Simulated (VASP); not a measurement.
**WO3: relaxation of cell and atoms with revPBE+D4**

The system is WO3.

```
CELL_PARAMETERS angstrom
5.30310 0.00000 0.00000
0.00000 5.30310 0.00000
0.00000 0.00000 3.93480
ATOMIC_POSITIONS crystal
W 0.00000 0.50000 0.06640
W 0.50000 0.00000 0.93360
O 0.00000 0.50000 0.50600
O 0.50000 0.00000 0.49400
O 0.25000 0.25000 0.00000
O 0.75000 0.25000 0.00000
O 0.75000 0.75000 0.00000
O 0.25000 0.75000 0.00000
```

```yaml
Program: VASP 6.6.1
Task: relaxation of cell and atoms
Functional: revPBE
Dispersion: D4
Potentials_or_basis: VASP PAW PBE potentials, release 64 (W_sv, O)
Cutoff: 600 eV
k_mesh: 5 × 5 × 7
Occupations: fermi-dirac, width 0.05 eV
Spin: no spin polarisation
Further_INCAR_settings: ALGO = Normal; EDIFF = 1e-06; IBRION = 2; EDIFFG = -0.005; NSW = 60; ISIF = 3
```

The relaxed volume is 14.13 Å³/atom, the relaxed cell is a = 5.345 Å, b = 5.345 Å, c = 3.957 Å, α = 90.00°, β = 90.00°, γ = 90.00° and the space group after relaxing (to 0.05 Å) is P4/nmm (No. 129). The energy gained by relaxing is 10.6 meV/atom. The ionic steps are 13, the pressure after relaxing is 0.0 GPa and the largest force after relaxing is 0.005 eV/Å. The band gap on the k mesh is 0.62 eV, indirect (least direct gap 0.63 eV) and the dispersion energy per atom is -0.356 eV.

Forces in eV/Å, atoms in the order of the input:
```
W    0.000  0.000  0.005
W    0.000  0.000 -0.005
O    0.000  0.000  0.000
O    0.000  0.000  0.000
O    0.000  0.000  0.000
O    0.000  0.000  0.000
O    0.000  0.000  0.000
O    0.000  0.000  0.000
```

The path:
| step | energy change (eV) | largest force (eV/Å) | pressure (GPa) | volume (Å³) |
| --- | --- | --- | --- | --- |
| 1 | 0.0000 | 1.4878 | 6.90 | 110.66 |
| 2 | 0.7225 | 2.8927 | -14.59 | 120.47 |
| 3 | -0.0765 | 0.3812 | 0.73 | 112.71 |
| 4 | -0.0771 | 0.2984 | 1.10 | 112.56 |
| 5 | -0.0771 | 0.2777 | 1.24 | 112.52 |
| 6 | -0.0660 | 0.4026 | -2.22 | 114.45 |
| 7 | -0.0842 | 0.0221 | -0.14 | 113.26 |
| 8 | -0.0842 | 0.0247 | -0.12 | 113.24 |
| 9 | -0.0843 | 0.0763 | 0.12 | 113.09 |
| 10 | -0.0843 | 0.0571 | 0.09 | 113.14 |
| 11 | -0.0844 | 0.0371 | 0.05 | 113.11 |
| 12 | -0.0845 | 0.0194 | 0.01 | 113.01 |
| 13 | -0.0845 | 0.0045 | 0.04 | 113.04 |

Final structure:
```
W O
1.0
     5.34491    0.00000    0.00000
     0.00000    5.34491    0.00000
     0.00000    0.00000    3.95697
W O
2 6
Direct
  0.00000 0.50000 0.06448
  0.50000 0.00000 0.93552
  0.00000 0.50000 0.51111
  0.50000 0.00000 0.48888
  0.25000 0.25000 0.00000
  0.75000 0.25000 0.00000
  0.75000 0.75000 0.00000
  0.25000 0.75000 0.00000
```

Levels at points of the mesh, in eV from the valence-band top:
```tsv
k point	band 28	band 29	band 30	band 31	band 32	band 33	band 34	band 35	band 36	band 37
(0.00, 0.00, 0.00)	-1.47	-1.21	-1.14	-1.14	-0.01	0.62	1.48	1.48	4.76	4.79
```

Run time: 5.2 min on 1 thread of Intel(R) Xeon(R) 6975P-C (Granite Rapids) (shared host), peak memory 0.3 GiB.

Caveat: the PAW data sets were made with another functional, which shifts forces and pressure a little; spin-orbit coupling is left out, which moves the levels of the heavy elements; an odd mesh through Γ misses points on the zone boundary, where band edges often lie.
